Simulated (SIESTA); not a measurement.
AlPt:

```
Pt Al
1.0
     3.09155    0.00000    0.00000
     0.00000    3.09155    0.00000
     0.00000    0.00000    3.09155
Pt Al
1 1
Direct
  0.50628 0.51970 0.49067
  0.99902 0.99472 0.00385
```

The cell comes from a database or a generator and needn't be the stable form of this composition.

The cell isn't the ideal one: atoms moved at random, drawn with an rms of 0.05 Å.

Base run:

| Quantity | Value |
| --- | --- |
| Program | SIESTA 5.4.2 |
| Functional | PBE |
| Potentials or basis | PseudoDojo 0.4 standard (PBE files) |
| Basis | DZP (energy shift 0.003 Ry; two zetas on semicore shells) |
| Grid cutoff | 800 Ry |
| Energy shift | 0.003 Ry |
| k mesh | 9 × 9 × 9 |
| Occupations | fermi-dirac, width 0.05 eV |
| Spin | no spin polarisation |

Its results: band gap on the k mesh none (metal or under the smearing width); pressure 0.3 GPa; largest force 0.400 eV/Å.

Problem. The run is repeated on the same cell with these changes: functional from PBE to PBEsol; potentials or basis from PseudoDojo 0.4 standard (PBE files) to PseudoDojo 0.4 standard (PBEsol files). What comes out?

Solution. Band gap on the k mesh none (metal or under the smearing width); pressure -5.2 GPa; largest force 0.384 eV/Å.

Caveats: short orbitals over semicore shells can move pressures by several GPa; the basis of atomic orbitals isn't converged, which shifts pressures, moduli and gaps.

Wall time of the runs with 2 atoms in the input: PBEsol single point, 68 s on one thread of AMD EPYC 9R45 (Zen 5); PBE single point, 3 min on one thread of AMD EPYC 7R43 (Zen 3). Launch command: `siesta AlPt.fdf > AlPt.out 2>&1`. This isn't a like-for-like benchmark. The hosts were shared, so the times are rough.
